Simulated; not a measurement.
Te: the effect of functional

The system is Te.

```
CELL_PARAMETERS angstrom
4.51261 0.00000 0.00000
-2.25631 3.90804 0.00000
0.00000 0.00000 6.00196
ATOMIC_POSITIONS crystal
Te 0.73100 0.73100 0.00000
Te 0.00000 0.26900 0.66667
Te 0.26900 0.00000 0.33333
```

The cell isn't the ideal one: volume scaled by 1.04.

Alike in all runs:

- Program: an electronic-structure code
- Task: single point
- Potentials or basis: all-electron LAPW, scalar-relativistic
- Cutoff: 208 eV (chosen from the basis error)
- Basis error allowed: 0.002 eV/atom
- k mesh: 7 × 7 × 5
- Occupations: fermi-dirac, width 0.05 eV
- Spin: no spin polarisation

| functional | gap on the mesh (eV) | pressure (GPa) | largest force (eV/Å) |
| --- | --- | --- | --- |
| LDA | ? | ? | ? |
| PBEsol | 0.60 | -2.6 | 0.09 |
| r2SCAN | 0.79 | -1.0 | 0.29 |

Question: What does the run with functional LDA give?

Answer: gap on the mesh 0.59 eV; pressure -3.6 GPa; largest force 0.13 eV/Å.

Caveats: spin-orbit coupling is left out, which moves the levels of the heavy elements; an odd mesh through Γ misses points on the zone boundary, where band edges often lie.

Wall time of the runs with 3 atoms in the input: LDA single point, 17 s; PBEsol single point, 22 s; r2SCAN single point, 30 s. They ran on 2 threads of AMD EPYC 7R43 (Zen 3). The times give a sense of scale, and aren't a controlled comparison. The hosts were shared with other jobs. The program was a development build.
